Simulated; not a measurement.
**Scaling over threads: r2SCAN, a 2×2×2 supercell of K2Te (Fm-3m), with one vacancy**

All times were clocked for whole runs of the program, start-up included, one run at a time with no other job on the machine: an Intel Xeon 6975P-C node (Granite Rapids, 96 cores, 192 hardware threads, 360 GiB). Times and memory are rounded to two significant figures, and ratios are formed from the unrounded values. A row is a single run, so small differences between rows aren't established. System services beside the runs took up to 2 cores (rounded up). Precision is the program's default, which can work at lower precision in parts of a run.

Commands are shown without the flags for output files and display.

The PAW files were made with PBE. For this functional the program regenerates the frozen cores at set-up.

```
atoms                                                              : 23
valence electrons                                                  : 263
cell volume                                                        : 1096 Å³
cutoff (chosen by the program)                                     : 500 eV
k mesh                                                             : 3×3×3
k points solved                                                    : 4
symmetry operations used (translations within a supercell counted) : 24
plane waves at Γ                                                   : 27725
dense FFT grid                                                     : 90×90×90
bands at the start                                                 : 158
spin                                                               : none
first density                                                      : atoms corrected by the program's trained network
```

The input file:

```yaml
crystal:
  lattice:
    - [0.000000, 8.182376, 8.182376]
    - [8.182376, 0.000000, 8.182376]
    - [8.182376, 8.182376, 0.000000]
  atoms:
    - { symbol: K, position: [0.375000, 0.375000, 0.375000] }
    - { symbol: Te, position: [0.000000, 0.000000, 0.000000] }
    - { symbol: K, position: [0.375000, 0.375000, 0.875000] }
    # ... 19 more atoms, left out here ...
    - { symbol: Te, position: [0.500000, 0.500000, 0.500000] }
kpoints:
  mp_grid: { grid: [3, 3, 3] }
hamiltonian:
  xc: r2scan
scf:
  occupations: { method: gaussian, width: 0.02 }
output: { forces: true, stress: true, eigenvalues: true }
```

Commands:

```bash
dft run input.yaml --threads 1 --backend cpu
dft run input.yaml --threads 8 --backend cpu
dft run input.yaml --threads 64 --backend cpu
```

| threads | wall time | speed-up | efficiency | SCF clock | outside it | CPU time | SCF iterations | peak memory (GiB) | workers pinned | remarks |
| --- | --- | --- | --- | --- | --- | --- | --- | --- | --- | --- |
| 1 | 2.3 min | 1.0 | 100 % | 2.3 min | 1.2 s | 2.3 min | 16 | 4.2 | no |  |
| 8 | 20 s | 6.8 | 85 % | 20 s | 0.39 s | 2.5 min | 16 | 5.9 | no | workers unbound |

The SCF clock is the program's own. It runs from the start of the first SCF loop to the final result and holds forces, stress, later SCFs and response steps. Outside it lie start-up, exit and the set-up ahead of the first loop, which depends on the cell and the method.

«workers unbound»: the program didn't bind its workers to cores in this run.

Speed-up and efficiency count from the run on 1 thread. What limits the scaling wasn't traced.

**Question.** What is the wall time on 64 threads?

**Answer.** It took 7.0 s, a speed-up of 20 and an efficiency of 31 %, with 6.1 min of CPU time. Remarks: workers unbound.
